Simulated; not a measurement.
**SnSb: relativistic levels of theory**

What happens to SnSb at a fixed cell under these changes: no relativity; spin-orbit coupling on; inner shells corrected to Dirac's equation?

Program: an electronic-structure code. Level of theory: DFT, at the level named in each step. These are calculated values, not measurements.

1 further run of the same task is left out (it didn't finish). Runs told in other sessions of the task aren't counted.

## Step 1: The system as given

The structure is trigonal, space group R-3m (No. 166). Conventional cell: a = 4.307 Å, b = 4.307 Å, c = 10.721 Å, α = 90.00°, β = 90.00°, γ = 120.00°. Sn (site symmetry -3m) is surrounded by 6 Sb at 3.06 Å. Sb (site symmetry -3m) is surrounded by 6 Sn at 3.06 Å.

Structure file:

```
CELL_PARAMETERS angstrom
2.15341 1.24327 3.57375
-2.15341 1.24327 3.57375
0.00000 -2.48655 3.57375
ATOMIC_POSITIONS crystal
Sn 0.00000 0.00000 0.00000
Sb 0.50000 0.50000 0.50000
```

The geometry is a database entry used as it stands. It may stem from high pressure or temperature, or be incomplete, so it serves as a test cell.

Atoms are numbered in the order of the input: Sn1, Sb2.

## Step 2: No relativity, LAPW

File input.yaml:

```yaml
crystal:
  lattice:
    - [2.153413929, 1.2432741116, 3.5737475825]
    - [-2.153413929, 1.2432741116, 3.5737475825]
    - [0.0, -2.4865482231, 3.5737475825]
  atoms:
    - { symbol: Sn, position: [0.0, 0.0, 0.0] }
    - { symbol: Sb, position: [0.5, 0.5, 0.5] }
kpoints:
  mp_grid: { grid: [12, 12, 12] }
  band_path:
    path:
      - [0.0, 0.0, 0.0]
      - [0.5, 0.5, 0.5]
      - [0.7526479674, 0.2473520326, 0.5]
      - [0.5, -0.2473520326, 0.2473520326]
      - [0.5, 0.0, 0.0]
      - [0.0, 0.0, 0.0]
      - [0.3736760163, -0.3736760163, 0.0]
      - [0.6263239837, 0.0, 0.3736760163]
      - [0.5, 0.0, 0.5]
    npoints: 5
scf:
  occupations: { method: fermi_dirac, width: 0.05 }
hamiltonian:
  xc: pbe
  pseudopotentials:
    kind: all_electron
    lapw: { basis_error: 0.0005 }
    relativity: none
output:
  forces: true
  stress: true
  eigenvalues: true
```

Command:

```bash
> dft run input.yaml --threads 1 --pin off --max-ram 2048MiB --backend cpu --events-out ev --progress --plain --runs-dir out
```

The program printed, shortened:

```text
LAPW: plane waves up to 7.579 Å⁻¹, error target 5.0e-4 eV per atom; Sn in spheres of 1.537 Å, 22 of its electrons in bands, Dirac shells []; Sb in spheres of 1.525 Å, 23 of its electrons in bands, Dirac shells []
[...]
Pseudopotentials: kind: all_electron
Pseudopotential: Sn, LAPW, valence charge 22, Schrödinger's equation, point nucleus
Pseudopotential: Sb, LAPW, valence charge 23, Schrödinger's equation, point nucleus
Functional definition: PBE
[...]
Crystal: 2 atoms, lattice volume = 57.408 Å³
Basis set: ecut = 218.85738435330518 eV, 411 PW (Γ), exchange–correlation at level 2
Bands: 27, of which v1, the nominal top of the filled ones, is band 23 counted from 1 (22 counted from 0)
Symmetry: 12 space group operations
Space group: R-3m (ITA 166), of the structure as read, at distance tolerance 3.9e-5 Å
k-points: 189 of 1728
[...]
SCF iter   1: F=—  HF=-335803.437736 eV  |F-HF|=—  |Δ(HF+E_count)|=         —  Δρ=1.21e-2  dr2=1.05e-1  ethr=2.31e-4  ⟨swp⟩=3.0  Hψ=33688  notcnv=0
[...]
SCF iter   9: F=-335803.422288 eV  HF=-335803.422288 eV  |F-HF|=4.60e-9  |Δ(HF+E_count)|=   1.40e-7  Δρ=8.70e-6  dr2=7.34e-8  ethr=1.68e-9  ⟨swp⟩=2.0  Hψ=15214  notcnv=0
[...]
NSCF: frozen V_eff on 41 k-points
SCF converged after 9 iterations
Free energy (F): -335803.422288 eV
[...]
E sigma→0 (E₀):  -335803.419153 eV
Entropy (-TS):   -0.006270 eV (-3.135 meV/atom)
Fermi energy:    13.310390 eV
[...]
--- Forces (eV/Å), atoms counted from 1 ---
  atom   1  Sn     0.00000000     0.00000000     0.00000000
  atom   2  Sb    -0.00000000     0.00000000     0.00000000
[...]
--- Stress (GPa, compression-positive) ---
        2.153872      -0.000000       0.000000
       -0.000000       2.153872      -0.000000
        0.000000      -0.000000       1.501114
  P = ⅓ Tr σ = 1.9363 GPa (19.363 kbar)
--- Band table (eV; the first three rows and the last of 189) ---
[...]
```

Wall time 69 s (1 thread of Arm Neoverse V1, shared host); peak memory 0.77 GiB.

Result: pressure 1.94 GPa; no gap.

## Step 3: Spin-orbit coupling on, LAPW

Changes to input.yaml since step 2:

```diff
@@ -26,6 +26,3 @@
   xc: pbe
-  pseudopotentials:
-    kind: all_electron
-    lapw: { basis_error: 0.0005 }
-    relativity: none
+  pseudopotentials: { kind: all_electron, lapw: { basis_error: 0.0005 } }
 output:
@@ -34 +31,4 @@
   eigenvalues: true
+magnetization:
+  noncollinear: true
+  spin_orbit: true
```

Command:

```bash
> dft run input.yaml --threads 1 --pin off --max-ram 2048MiB --backend cpu --events-out ev --progress --plain --runs-dir out
```

The program printed, shortened:

```text
LAPW: plane waves up to 7.589 Å⁻¹, error target 5.0e-4 eV per atom; Dirac's equation on spinors; Sn in spheres of 1.537 Å, 22 of its electrons in bands; Sb in spheres of 1.525 Å, 23 of its electrons in bands
[...]
Pseudopotentials: kind: all_electron
Pseudopotential: Sn, LAPW, valence charge 22, Dirac's equation, gaussian nucleus
Pseudopotential: Sb, LAPW, valence charge 23, Dirac's equation, gaussian nucleus
Functional definition: PBE
[...]
non-collinear run that drives no moment, with spin-orbit: no starting moment large enough to seed its density (crystal.atoms[].spin), no starting occupations that ask for one, no magnetisation constraint and no magnetic field, so the semilocal B_xc is pinned to zero
Crystal: 2 atoms, lattice volume = 57.408 Å³
Basis set: ecut = 219.44265237649125 eV, 411 PW (Γ), exchange–correlation at level 2
[...]
NSCF: frozen V_eff on 41 k-points
SCF converged after 9 iterations
Magnetization: |M| = 0.0000 μB,  M = (+0.0000, +0.0000, +0.0000) μB
Absolute magnetization: 0.0000 μB (∫|m|)
  site 0: m = (+0.0000, +0.0000, +0.0000) μB, |m| = 0.0000 μB  (R = 1.54 Å)
  site 1: m = (+0.0000, +0.0000, +0.0000) μB, |m| = 0.0000 μB  (R = 1.53 Å)
Free energy (F): -344562.665719 eV
[...]
E sigma→0 (E₀):  -344562.661528 eV
Entropy (-TS):   -0.008382 eV (-4.191 meV/atom)
Fermi energy:    12.917500 eV
[...]
--- Forces (eV/Å), atoms counted from 1 ---
  atom   1  Sn     0.00000000     0.00000000     0.00000000
  atom   2  Sb     0.00000000    -0.00000000     0.00000000
[...]
--- Stress (GPa, compression-positive) ---
        1.994738      -0.000000       0.000000
        0.000000       1.994738      -0.000000
        0.000000      -0.000000       1.600995
  P = ⅓ Tr σ = 1.8635 GPa (18.635 kbar)
--- Band table (eV; the first three rows and the last of 189) ---
[...]
```

Wall time 11 min (1 thread of Arm Neoverse V1, shared host); peak memory 1.4 GiB.

In short: pressure 1.86 GPa; no gap.

At the corners of the path (eV, zero at the Fermi level):

| point | band 41 | band 42 | band 43 | band 44 | band 45 | band 46 | band 47 |
| --- | --- | --- | --- | --- | --- | --- | --- |
| Γ | -1.33 | -1.33 | -0.62 | -0.62 | -0.50 | -0.50 | 4.00 |
| T | -0.39 | -0.39 | 0.10 | 0.10 | 0.73 | 0.73 | 1.15 |
| H2 | -4.33 | -4.33 | -4.26 | -4.26 | 0.96 | 0.96 | 1.73 |
| H0 | -4.33 | -4.33 | -4.26 | -4.26 | 0.96 | 0.96 | 1.73 |
| L | -0.48 | -0.48 | 0.00 | 0.00 | 0.61 | 0.61 | 1.03 |
| Γ | -1.33 | -1.33 | -0.62 | -0.62 | -0.50 | -0.50 | 4.00 |
| S0 | -4.70 | -4.70 | -2.42 | -2.42 | -1.67 | -1.67 | 4.32 |
| S2 | -4.70 | -4.70 | -2.42 | -2.42 | -1.67 | -1.67 | 4.32 |
| F | -5.18 | -5.18 | -3.14 | -3.14 | -2.71 | -2.71 | 2.53 |

## Step 4: Spin-orbit coupling on, PAW

Changes to input.yaml since step 3:

```diff
@@ -26,3 +26,3 @@
   xc: pbe
-  pseudopotentials: { kind: all_electron, lapw: { basis_error: 0.0005 } }
+  pseudopotentials: { kind: paw_fr }
 output:
@@ -31,2 +31,3 @@
   eigenvalues: true
+  efg: { contact_densities: true }
 magnetization:
```

Command:

```bash
> dft run input.yaml --threads 1 --pin off --max-ram 2048MiB --backend cpu --events-out ev --progress --plain --runs-dir out
```

The program printed, shortened:

```text
[...]
Pseudopotentials: kind: paw_fr
Pseudopotential: Sn, paw_fr, valence charge 14, recommended cutoff 420 eV (normal)#standard-fr
Pseudopotential: Sb, paw_fr, valence charge 15, recommended cutoff 420 eV (normal)#standard-fr
Functional definition: PBE
[...]
non-collinear run that drives no moment, with spin-orbit: no starting moment large enough to seed its density (crystal.atoms[].spin), no starting occupations that ask for one, no magnetisation constraint and no magnetic field, so the semilocal B_xc is pinned to zero
Crystal: 2 atoms, lattice volume = 57.408 Å³
Basis set: ecut = 420 eV, 1115 PW (Γ), exchange–correlation on 60×60×60 points (8 copies of the dense FFT grid, shifted against one another)
Bands: 38, of which v1, the nominal top of the filled ones, is band 29 counted from 1 (28 counted from 0)
Symmetry: 12 space group operations + 12 with time reversal
[...]
Free energy (F): -12513.249574 eV
[...]
E sigma→0 (E₀):  -12513.245380 eV
Entropy (-TS):   -0.008388 eV (-4.194 meV/atom)
Fermi energy:    10.138206 eV
[...]
--- Forces (eV/Å), atoms counted from 1 ---
  atom   1  Sn     0.00000000     0.00000000     0.00000000
  atom   2  Sb    -0.00000000    -0.00000000    -0.00000000
[...]
--- Stress (GPa, compression-positive) ---
        1.989089      -0.000000       0.000000
       -0.000000       1.989089      -0.000000
        0.000000      -0.000000       1.595843
  P = ⅓ Tr σ = 1.8580 GPa (18.580 kbar)
--- PAW observables at the nuclei: V_zz in 10²¹ V/m², potentials from the cell's mean, atoms counted from 1 ---
  atom   1  Sn V_zz =    -0.106273   η = 0.0000   by run symmetry: allowed
            electrostatic potential = -8180.087295 V   contact ρ = 1239722.516554 e/Å³
  atom   2  Sb V_zz =    +0.574769   η = 0.0000   by run symmetry: allowed
            electrostatic potential = -8417.612255 V   contact ρ = 1353934.266767 e/Å³
--- Band table (eV; the first three rows and the last of 189) ---
[...]
```

Wall time 1.8 min (1 thread of Arm Neoverse V1, shared host); peak memory 0.98 GiB.

This run gives: pressure 1.86 GPa; no gap; Vzz Sn1 -0.11 (η = 0.00), Sb2 0.57 (η = 0.00) (10²¹ V/m²).

## Step 5: Inner shells corrected to Dirac's equation, LAPW

File input.yaml:

```yaml
crystal:
  lattice:
    - [2.153413929, 1.2432741116, 3.5737475825]
    - [-2.153413929, 1.2432741116, 3.5737475825]
    - [0.0, -2.4865482231, 3.5737475825]
  atoms:
    - { symbol: Sn, position: [0.0, 0.0, 0.0] }
    - { symbol: Sb, position: [0.5, 0.5, 0.5] }
kpoints:
  mp_grid: { grid: [12, 12, 12] }
scf:
  occupations: { method: fermi_dirac, width: 0.05 }
hamiltonian:
  xc: pbe
  pseudopotentials:
    kind: all_electron
    lapw: { basis_error: 0.0005 }
    dirac_shells: { Sb: ["3p", "3d"], Sn: ["3p", "3d"] }
output:
  forces: true
  stress: true
  eigenvalues: true
```

Command:

```bash
> dft run input.yaml --threads 1 --pin off --max-ram 2048MiB --backend cpu --events-out ev --progress --plain --runs-dir out
```

The program printed, shortened:

```text
LAPW: plane waves up to 7.589 Å⁻¹, error target 5.0e-4 eV per atom; small_component_spin mean_spin; Sn in spheres of 1.537 Å, 22 of its electrons in bands, Dirac shells [2p, 3p, 3d]; Sb in spheres of 1.525 Å, 23 of its electrons in bands, Dirac shells [2p, 3p, 3d]
[...]
Pseudopotentials: kind: all_electron
Pseudopotential: Sn, LAPW, valence charge 22, Koelling and Harmon's equation with Dirac's for 2p 3p 3d, gaussian nucleus
Pseudopotential: Sb, LAPW, valence charge 23, Koelling and Harmon's equation with Dirac's for 2p 3p 3d, gaussian nucleus
Functional definition: PBE
[...]
Crystal: 2 atoms, lattice volume = 57.408 Å³
Basis set: ecut = 219.4294161885047 eV, 411 PW (Γ), exchange–correlation at level 2
Bands: 27, of which v1, the nominal top of the filled ones, is band 23 counted from 1 (22 counted from 0)
Symmetry: 12 space group operations
Space group: R-3m (ITA 166), of the structure as read, at distance tolerance 3.9e-5 Å
k-points: 189 of 1728
[...]
SCF iter   1: F=—  HF=-344559.376917 eV  |F-HF|=—  |Δ(HF+E_count)|=         —  Δρ=1.07e-2  dr2=8.16e-2  ethr=1.80e-4  ⟨swp⟩=3.0  Hψ=33817  notcnv=0
[...]
SCF iter   9: F=-344559.364123 eV  HF=-344559.364123 eV  |F-HF|=5.30e-9  |Δ(HF+E_count)|=   1.22e-7  Δρ=8.09e-6  dr2=6.44e-8  ethr=1.47e-9  ⟨swp⟩=2.2  Hψ=15327  notcnv=0
[...]
SCF converged after 9 iterations
Free energy (F): -344559.364123 eV
[...]
E sigma→0 (E₀):  -344559.359854 eV
Entropy (-TS):   -0.008538 eV (-4.269 meV/atom)
Fermi energy:    12.927425 eV
[...]
--- Forces (eV/Å), atoms counted from 1 ---
  atom   1  Sn     0.00000000     0.00000000    -0.00000000
  atom   2  Sb     0.00000000     0.00000000     0.00000000
[...]
--- Stress (GPa, compression-positive) ---
        1.899550       0.000000       0.000000
       -0.000000       1.899550      -0.000000
        0.000000      -0.000000       1.499293
  P = ⅓ Tr σ = 1.7661 GPa (17.661 kbar)
--- Band table (eV; the first three rows and the last of 189) ---
[...]
```

It took 63 s on 1 thread of Arm Neoverse V1, shared host; peak memory 0.8 GiB.

This run gives: pressure 1.77 GPa; no gap.

## Step 6: Side by side

```
                                             run  pressure (GPa)  Vzz Sn1 (10²¹ V/m²)  Vzz Sb2 (10²¹ V/m²)  SCF cycles, by the record's count
                             no relativity, LAPW            1.94                    –                    –                                  9
                    spin-orbit coupling on, LAPW            1.86                    –                    –                                  9
                     spin-orbit coupling on, PAW            1.86                -0.11                 0.57                                  8
inner shells corrected to Dirac's equation, LAPW            1.77                    –                    –                                  9
```

## Step 7: Summary of results

| quantity | value |
| --- | --- |
| pressure, no relativity, LAPW | 1.94 GPa |
| pressure, spin-orbit coupling on, LAPW | 1.86 GPa |
| pressure, inner shells corrected to Dirac's equation, LAPW | 1.77 GPa |

**Reading.** Going from no relativity to the scalar-relativistic run with inner shells corrected to Dirac's equation moves the pressure by -0.17 GPa; the heaviest element has Z = 51. From that run, spin-orbit coupling moves the pressure by +0.10 GPa. With spin-orbit coupling, PAW lies less than 0.01 GPa from LAPW in pressure.
